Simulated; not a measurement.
A plane-wave DFT run (scalar-relativistic PAW potentials unless the input names others): input and command.

```yaml
crystal:
  lattice:
    - [5.949266768, 0.0, 0.0]
    - [0.0, 5.9620335759, 0.0]
    - [0.0, 0.0, 3.1527280272]
  atoms:
    - { symbol: In, position: [0.0, 0.0, 0.0076115234] }
    - { symbol: In, position: [0.5, 0.5, 0.9923884766] }
    - { symbol: Sb, position: [0.0, 0.5, 0.2170398262] }
    - { symbol: Sb, position: [0.5, 0.0, 0.7829601738] }
basis:
  ecutwfc: 500
kpoints:
  mp_grid: { grid: [8, 8, 14] }
hamiltonian:
  xc: r2scan
scf:
  occupations: { method: fermi_dirac, width: 0.3 }
  n_extra_bands: 0
  max_iter: 75
output:
  forces: true
  eigenvalues: true
  stress: true
```

```bash
dft run input.yaml --threads 1 --pin off --max-ram 2560MiB --backend cpu --events-out ev --progress --plain --runs-dir out
```

Problem. What will the program do with this input?

Solution. The program refuses it, because of too few bands (scf.n_extra_bands: not typed → 0). Also changed, but not at fault: scf.occupations: {"method": "gaussian", "width": 0.1} → {"method": "fermi_dirac", "width": 0.3}. With the sound run's settings it is accepted.

Abridged log:
```
Error: inconsistent input (scf.n_extra_bands, scf.occupations.method): n_bands = 28 leaves no empty band above the 28 bands per channel that the deck's 56 electrons occupy, and the occupations search for the Fermi level (a smearing at a finite width, or tetrahedra): a level found among occupied bands alone can fill a metal as an insulator; raise scf.n_extra_bands until at least 29 bands are solved (omitted, it auto-derives to 37) (see scf.n_extra_bands in the input reference)
```